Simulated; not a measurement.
## Rh: an alloy series on one sublattice

Rh, P6_3/mmc, a = 2.723 Å, c = 4.390 Å. This isn't the element's structure at ambient conditions. The program: PBE, PAW, 420 eV, Γ-centred 8×9×9 mesh on 6 atoms, Gaussian smearing 0.10 eV; no spin polarisation. Ir replaces Rh on a share x of its sites in ordered cells of 6 atoms, relaxed within their symmetry; both ends keep this structure, and each row is the lowest of the orders tried at that x (1 to 2). The mixing energy is per mixed site over the two ends. Neither end has its usual structure, and against the stable forms the mixing energies would lie higher.

```
    x mixing energy (meV/site) V (Å³/atom)
0.000                       0.0       14.101
0.167                         ?            ?
0.333                     -27.3       14.228
0.500                     -30.5       14.304
0.833                     -16.3       14.470
1.000                       0.0       14.564
```

Q: Fit the regular-solution form ΔH = Ω x(1 − x), and V = the straight line between the end volumes + b x(1 − x), to the other rows and predict the missing row.

A: With w = x(1 − x): x = 0.333, w = 0.2221, ΔH/w = -123, excess volume -0.027; x = 0.500, w = 0.2500, ΔH/w = -122, excess volume -0.029; x = 0.833, w = 0.1391, ΔH/w = -117, excess volume -0.017. Least squares through zero (Σ w·y / Σ w²) gives Ω = -121.6 meV and b = -0.1180 Å³. The orders tried at one x differ by up to 3 meV/site, and taking the lowest tends to put Ω under a random alloy's. At x = 0.167, w = 0.1391: ΔH = -16.9 meV/site and V = 14.162 Å³/atom (computed 14.159). The run gave -17.0 meV/site, so the fit is 0.1 meV/site too high, within the rms miss on the fitted rows (0.4 meV/site).

Spin–orbit coupling is left out, which can shift energies with elements as heavy as these.

Cost: 7 runs of about 13 core-minutes in all, on Intel Xeon Platinum 8488C (Sapphire Rapids) (shared hosts).